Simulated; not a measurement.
# SiO2: zone-centre modes

Method: DFT LDA, scalar-relativistic, plane waves, PAW. Cutoff 420 eV, 4×6×6 k-points (Γ-centred), fixed occupations. No spin polarisation. Phonons by linear response, acoustic sum rule imposed.

The cell, relaxed at this level:
```yaml
crystal:
  lattice:
    - [8.25281, 0.00000, 0.00000]
    - [0.00000, 4.38122, 2.47873]
    - [0.00000, -4.38122, 2.47873]
  atoms:
    - { symbol: Si, position: [0.93736, 0.66900, 0.33996] }
    - { symbol: Si, position: [0.43736, 0.33996, 0.66900] }
    - { symbol: Si, position: [0.56264, 0.66900, 0.33996] }
    - { symbol: Si, position: [0.06264, 0.33996, 0.66900] }
    - { symbol: O, position: [0.00000, 0.60372, 0.60372] }
    - { symbol: O, position: [0.54309, 0.03208, 0.46430] }
    - { symbol: O, position: [0.25000, 0.26079, 0.57508] }
    - { symbol: O, position: [0.45691, 0.46430, 0.03208] }
    - { symbol: O, position: [0.75000, 0.57508, 0.26079] }
    - { symbol: O, position: [0.04309, 0.46430, 0.03208] }
    - { symbol: O, position: [0.50000, 0.60372, 0.60372] }
    - { symbol: O, position: [0.95691, 0.03208, 0.46430] }
```

Q: Is this structure stable against zone-centre distortions?

A: Yes, at Γ: no optical mode is imaginary. Strains and other wave vectors aren't tested by this run.

Q: List the optical modes at Γ without the LO field (i marks imaginary ones).

A:
```
frequency (meV) degeneracy IR intensity of the level ((D/Å)²/amu)
            3.8           1                                    0.00
            7.3           1                                    0.02
           11.0           1                                    0.05
           15.2           1                                    0.10
           24.6           1                                    0.00
           33.8           1                                    0.39
           34.2           1                                    0.08
           36.0           1                                    0.06
           39.4           1                                    0.03
           39.8           1                                    0.00
           44.7           1                                    0.04
           46.5           1                                    0.02
           50.7           1                                    3.06
           50.9           1                                    0.91
           53.1           1                                    0.00
           54.1           1                                   16.16
           54.6           1                                   12.48
           56.5           1                                   12.80
           60.4           1                                    0.00
           88.9           1                                    0.27
           95.5           1                                    0.00
           95.6           1                                    0.74
           96.4           1                                    3.43
           96.9           1                                    4.68
           99.6           1                                    2.17
          134.1           1                                    0.90
          134.3           1                                   58.65
          135.6           1                                   57.92
          135.7           1                                    0.00
          135.9           1                                   56.98
          140.0           1                                    0.97
          146.4           1                                    0.08
          149.5           1                                    0.00
```

This form isn't the usual stable structure of the compound.

Cost: 1 run of about 18 core-minutes, on Intel Xeon Platinum 8259CL (Skylake/Cascade Lake) (shared hosts).